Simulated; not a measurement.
# Squeezing and stretching Bi₄Se₃

Reference cell: a structure deposited in the COD whose atoms were relaxed with PBE, the cell held.

Space group R-3m:H (No. 166); a = 4.2700, c = 40.0000 Å, γ = 120.00°.

```csv
site,Wyckoff,site symmetry,x,y,z
Bi1,6c,3m,0.0000,0.0000,0.1446
Bi3,6c,3m,0.0000,0.0000,0.2873
Se5,6c,3m,0.0000,0.0000,0.4177
Se7,3a,-3m,0.0000,0.0000,0.0000
```

One atom of each set is listed; the run and its k-mesh use a cell of 7 atoms with edges of 13.56, 13.56, 13.56 Å.

Computed with an electronic-structure code: DFT, PBE, plane waves and PAW, scalar-relativistic, 420 eV cutoff, Γ-centred 13×13×13 k-points, Fermi–Dirac smearing 0.05 eV.

The cell is scaled uniformly, and the ions relax again at each size.

| V/V₀ | pressure (GPa) |
| --- | --- |
| 0.94 | 5.3 |
| 0.96 | 4.0 |
| 0.98 | 2.9 |
| 1.00 | 2.0 |
| 1.02 | 1.1 |
| 1.04 | ? |
| 1.06 | -0.3 |

Question: Estimate the row at V/V₀ = 1.04 and the bulk modulus.

Answer: pressure (GPa): 0.4. Worked: a parabola in ln(V/V₀) through the other 6 rows gives 0.3 GPa there. It crosses zero pressure at V/V₀ = 1.050, the equilibrium volume of this functional, where the bulk modulus is B = −dP/d ln V = 33 GPa. The shape of the cell is held, so in this non-cubic crystal both values are those of uniform scaling, and B is an upper bound to the hydrostatic one.

Run times: 7 timed runs behind this (inputs of 7 atoms) needed 3.1 to 5.5 min of wall time each (median 4.6 min), on one thread of Intel Xeon 6975P-C (Granite Rapids). Launch command: `dft run input.yaml --threads 1 --pin off --max-ram 3072MiB --backend cpu --events-out ev --progress --plain --runs-dir out`. The hosts were shared with other jobs. The program was a development build.
